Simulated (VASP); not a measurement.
# TiO (P-62m) in VASP: notebook

One crystal, TiO, is run at these levels: PBE; tasks: single point.

Program: VASP 6.6.1. These are calculated values, not measurements. Logs are shortened: lines on timing, memory, paths and dates and some standing lists are left out, and cuts for length are marked.

## 1. The crystal as given

The structure is hexagonal, space group P-62m (No. 189). The conventional cell has a = 4.989 Å, b = 4.989 Å, c = 2.873 Å, α = 90.00°, β = 90.00°, γ = 120.00°. Around Ti (site symmetry -62m) lie 3 O at 1.97 Å. Ti (site symmetry -6) has 6 O at 2.10 Å as nearest neighbours. Around O (site symmetry m2m) lie 5 Ti at 1.97 to 2.10 Å.

The cell comes from a database or a generator and needn't be the stable form of this composition.

## 2. Single point, PBE

File INCAR:

```
ADDGRID = F
ALGO = Normal
EDIFF = 1E-6
ENCUT = 450
GGA = PE
ISIF = 2
ISMEAR = 0
LASPH = T
LCHARG = F
LREAL = F
LWAVE = F
NELM = 100
PREC = Low
SIGMA = 0.05
```

File KPOINTS:

```
k-points
0
Gamma
  3 3 4
```

File POSCAR:

```
TiO
1.0
    4.9890877720      0.0000000000      0.0000000000
   -2.4945438860      4.3206767523      0.0000000000
    0.0000000000      0.0000000000      2.8733134400
Ti O
3 3
Direct
    0.0160160000      0.0072290000     -0.0050380000
    0.3235960000      0.6568090000      0.4991360000
    0.6571210000      0.3260330000      0.4740560000
   -0.0081450000      0.3758410000      0.0271620000
    0.3870990000     -0.0125600000      0.0093680000
    0.6028860000      0.6045570000      0.0196310000
```

Potentials or basis: VASP PAW PBE potentials, release 64 (Ti_sv, O).

On the command line:

```sh
$ cat potpaw_PBE.64/Ti_sv/POTCAR potpaw_PBE.64/O/POTCAR > POTCAR
$ mpirun -np 1 vasp_std > vasp.out
```

OUTCAR:

```text
EDIFF = 1E-6
   ENCUT = 450
   GGA = PE
   ISIF = 2
   ISMEAR = 0
   LASPH = T
   LREAL = F
   NELM = 100
   PREC = Low

 Found     19 irreducible k-points:

 Following reciprocal coordinates:
            Coordinates               Weight
  0.000000  0.000000  0.000000      1.000000
  0.333333  0.000000  0.000000      2.000000
  0.000000  0.333333  0.000000      2.000000
 -0.333333  0.333333  0.000000      2.000000
  0.333333  0.333333  0.000000      2.000000
  0.000000  0.000000  0.250000      2.000000
   k-points           NKPTS =     19   k-points in BZ     NKDIM =     19   number of bands    NBANDS=     32
   number of dos      NEDOS =    301   number of ions     NIONS =      6
   total plane-waves  NPLWV =  12544
   dimension x,y,z NGX =    28 NGY =   28 NGZ =   16
   dimension x,y,z NGXF=    30 NGYF=   30 NGZF=   18
   ions per type =               3   3
   NGX,Y,Z   is equivalent  to a cutoff of   9.33,  9.33,  9.26 a.u.
   NGXF,Y,Z  is equivalent  to a cutoff of  10.00, 10.00, 10.41 a.u.
 SYSTEM =  unknown system
   PREC   = low       normal or accurate (medium, high low for compatibility)
   ISTART =      0    job   : 0-new  1-cont  2-samecut
   ICHARG =      2    charge: 1-file 2-atom 10-const
   ISPIN  =      1    spin polarized calculation?
   LNONCOLLINEAR =      F non collinear calculations
   LSORBIT =      F    spin-orbit coupling
   LASPH  =      T    aspherical Exc in radial PAW
   ENCUT  =  450.0 eV  33.07 Ry    5.75 a.u.   8.63  8.63  4.97*2*pi/ulx,y,z
   NELM   =    100;   NELMIN=  2; NELMDL= -5     # of ELM steps
   EDIFF  = 0.1E-05   stopping-criterion for ELM
   LREAL  =      F    real-space projection
   EDIFFG = 0.1E-04   stopping-criterion for IOM
   NSW    =      0    number of steps for IOM
   IBRION =     -1    ionic relax: 0-MD 1-quasi-New 2-CG
   NFREE  =      0    steps in history (QN), initial steepest desc. (CG)
   ISIF   =      2    stress and relaxation
   ISYM   =      2    0-nonsym 1-usesym 2-fastsym
   POTIM  = 0.5000    time-step for ionic-motion
   TEBEG  =    0.0;   TEEND  =   0.0 temperature during run
   PSTRESS=    0.0 pullay stress
   NELECT =      54.0000    total number of electrons
   NUPDOWN=      -1.0000    fix difference up-down
   EMIN   =  10.00;   EMAX   =-10.00  energy-range for DOS
   EFERMI =   0.00;   METHOD = LEGACY
   ISMEAR =     0;   SIGMA  =   0.05  broadening in eV -4-tet -1-fermi 0-gaus
   EFERMI_NEDOS =   21; number of points for ismear=-14 and -15
   IALGO  =     38    algorithm
   IMIX   =      4    mixing-type and parameters
     AMIX     =   0.40;   BMIX     =  1.00
     AMIX_MAG =   1.60;   BMIX_MAG =  1.00
  volume/ion in A,a.u.               =      10.32        69.66
  Fermi-wavevector in a.u.,A,eV,Ry     =   1.563942  2.955423 33.278709  2.445916
  Thomas-Fermi vector in A             =   2.666639
   LORBIT       =      0    0 simple, 1 ext, 2 COOP (PROOUT), +10 PAW based schemes
   GGA     = PE    functional components
   LHFCALC =     F    Hartree Fock is set to
   AEXX    =    0.0000 exact exchange contribution
   IVDW    =     0    specifies the selected vdW correction
   LEPSILON=     F    determine dielectric tensor
   LRPA    =     F    only Hartree local field effects (RPA)
 non-spin polarized calculation
 Gauss-broadening in eV      SIGMA  =   0.05
  energy-cutoff  :      450.00
  volume of cell :       61.94
 maximum number of plane-waves:      1366
   NGX = 17   NGY = 17   NGZ =  9

 number of electron      54.0000259 magnetization

 Free energy of the ion-electron system (eV)
  ---------------------------------------------------
  ext. energy  EPLUGINS =         0.00000000
  ---------------------------------------------------
  free energy    TOTEN  =       -53.49818758 eV

  energy without entropy =      -53.49793331  energy(sigma->0) =      -53.49806045

 E-fermi :  10.7773     XC(G=0): -12.4570

 val. band max:       10.6980097882   @ k =  -0.3333   0.3333   0.5000
 cond. band min:      10.8566928144   @ k =  -0.3333   0.3333   0.0000
 fundamental gap:      0.1586830262
 Fermi energy:        10.7772973968

 k-point     1 :       0.0000    0.0000    0.0000
  band No.  band energies     occupation
      1     -47.5878      2.00000
      2     -47.5037      2.00000
      3     -47.0508      2.00000
      4     -24.0827      2.00000
      5     -24.0344      2.00000
      6     -23.7785      2.00000
[... 24 lines left out ...]
     31      11.4560      0.00000
     32      11.5136      0.00000

 k-point     2 :       0.3333    0.0000    0.0000
  band No.  band energies     occupation
      1     -47.5720      2.00000
      2     -47.5188      2.00000
      3     -47.0521      2.00000
      4     -24.1202      2.00000
      5     -24.0118      2.00000
      6     -23.7625      2.00000
[... 24 lines left out ...]
     31      11.7253      0.00000
     32      11.8604      0.00000

 k-point     3 :       0.0000    0.3333    0.0000
  band No.  band energies     occupation
      1     -47.5724      2.00000
      2     -47.5183      2.00000
      3     -47.0521      2.00000
      4     -24.1095      2.00000
      5     -24.0216      2.00000
      6     -23.7713      2.00000
[... 24 lines left out ...]
     31      11.7217      0.00000
     32      11.8259      0.00000

 k-point     4 :      -0.3333    0.3333    0.0000
  band No.  band energies     occupation
      1     -47.5717      2.00000
      2     -47.5190      2.00000
      3     -47.0521      2.00000
      4     -24.1206      2.00000
      5     -24.0038      2.00000
      6     -23.7499      2.00000
[... 24 lines left out ...]
     31      11.7963      0.00000
     32      11.8554      0.00000

 k-point     5 :       0.3333    0.3333    0.0000
  band No.  band energies     occupation
      1     -47.5590      2.00000
      2     -47.5311      2.00000
      3     -47.0527      2.00000
      4     -24.0861      2.00000
      5     -23.9514      2.00000
      6     -23.9144      2.00000
[... 24 lines left out ...]
     31      11.7955      0.00000
     32      12.2357      0.00000

 k-point     6 :       0.0000    0.0000    0.2500
  band No.  band energies     occupation
      1     -47.5588      2.00000
      2     -47.4777      2.00000
      3     -47.0293      2.00000
      4     -24.0526      2.00000
      5     -24.0030      2.00000
      6     -23.9692      2.00000
[... 24 lines left out ...]
     31      11.7136      0.00000
     32      11.7929      0.00000

 [... further k-points ...]

------------------------ aborting loop because EDIFF is reached ----------------------------------------

  FORCE on cell =-STRESS in cart. coord.  units (eV):
  Direction    XX          YY          ZZ          XY          YZ          ZX
  --------------------------------------------------------------------------------------
  -------------------------------------------------------------------------------------
  Total        2.8466299      1.4055970      1.3950950     -0.9716093      0.0584333     -0.0712287
  in kB       73.6352319     36.3592976     36.0876372    -25.1331160      1.5115228     -1.8425093
  external PRESSURE =      48.6940556 kB  Pullay stress =       0.0000000 kB

 VOLUME and BASIS-vectors are now :
 -----------------------------------------------------------------------------
  energy-cutoff  :      450.00
  volume of cell :       61.94
      direct lattice vectors                 reciprocal lattice vectors
     4.989087772  0.000000000  0.000000000     0.200437444  0.115722612  0.000000000
    -2.494543886  4.320676752  0.000000000     0.000000000  0.231445224  0.000000000
     0.000000000  0.000000000  2.873313440     0.000000000  0.000000000  0.348030252

 POSITION                                       TOTAL-FORCE (eV/Angst)
 -----------------------------------------------------------------------------------
      0.06187      0.03123      2.85884        -1.137306     -1.515239      0.489973
     -0.02399      2.83786      1.43417         0.345817      0.069879      0.772751
      2.46513      1.40868      1.36211         0.268159      0.050355      2.107965
      4.01090      1.62389      0.07804        -0.347744      0.961516     -1.361235
     -0.53194      4.26641      0.02692         0.600550      0.234520     -0.848096
      1.49976      2.61210      0.05641         0.270524      0.198969     -1.161359
 -----------------------------------------------------------------------------------
    total drift:                                0.000047      0.004411     -0.001395

  FREE ENERGIE OF THE ION-ELECTRON SYSTEM (eV)
  ---------------------------------------------------
  free  energy   TOTEN  =       -53.4981875803 eV

  energy  without entropy=      -53.4979333110  energy(sigma->0) =      -53.49806045
```

Wall time 16 s (1 thread of Intel Xeon Platinum 8488C (Sapphire Rapids), shared host); peak memory 0.13 GiB.

The run converged, but some of its settings lie outside the range that counts as converged, so its numbers aren't taken as properties of the crystal.

Results:

```
Free energy            : -53.4982 eV
Largest force          : 2.126 eV/Å
Band gap on the k mesh : none (metal or under the smearing width)
```

Caveat: the k mesh is coarse (spacing up to 0.55 Å⁻¹), so the values aren't converged; the cutoff is under 1.25 times the usual one of these potentials, so pressure, stress and relaxed cells hold a basis-set (Pulay) error; semilocal functionals often make such compounds metallic where correlation or magnetic order opens a gap, which also shifts bond lengths.

## 3. Single point, PBE

INCAR, as its differences from that of step 2:

```diff
@@ -12,3 +12,3 @@
 NELM = 100
-PREC = Low
+PREC = Normal
 SIGMA = 0.05
```

KPOINTS is that of step 2.

File POSCAR:

```
TiO
1.0
    4.9890877720      0.0000000000      0.0000000000
   -2.4945438860      4.3206767523      0.0000000000
    0.0000000000      0.0000000000      2.8733134400
Ti O
3 3
Direct
    0.0000000000      0.0000000000      0.0000000000
    0.3333333333      0.6666666667      0.5000000000
    0.6666666667      0.3333333333      0.5000000000
    0.0000000000      0.3944407600      0.0000000000
    0.3944407600      0.0000000000      0.0000000000
    0.6055592400      0.6055592400      0.0000000000
```

Potentials or basis: VASP PAW PBE potentials, release 64 (Ti_sv, O).

On the command line:

```sh
$ cat potpaw_PBE.64/Ti_sv/POTCAR potpaw_PBE.64/O/POTCAR > POTCAR
$ mpirun -np 1 vasp_std > vasp.out
```

It took 9.1 s on 1 thread of Intel Xeon Platinum 8488C (Sapphire Rapids), shared host; peak memory 0.13 GiB.

These settings aren't checked as converged: the numbers below hold their error.

What came out:

| Item | Value |
| --- | --- |
| Free energy | -53.7963 eV |
| Largest force | 0.014 eV/Å |
| Band gap on the k mesh | none (metal or under the smearing width) |

Caveat: the k mesh is coarse (spacing up to 0.55 Å⁻¹), so the values aren't converged; the cutoff is under 1.25 times the usual one of these potentials, so pressure, stress and relaxed cells hold a basis-set (Pulay) error; semilocal functionals often make such compounds metallic where correlation or magnetic order opens a gap, which also shifts bond lengths.

## 4. For comparison

An earlier run on the cell as given: functional PBE; potentials or basis VASP PAW PBE potentials, release 64 (Ti_sv, O); cutoff 520 eV; k mesh 6 × 6 × 9; occupations fermi-dirac, width 0.05 eV; no spin polarisation.

* Pressure: 3.2 GPa
* Band gap on the k mesh: none (metal or under the smearing width)
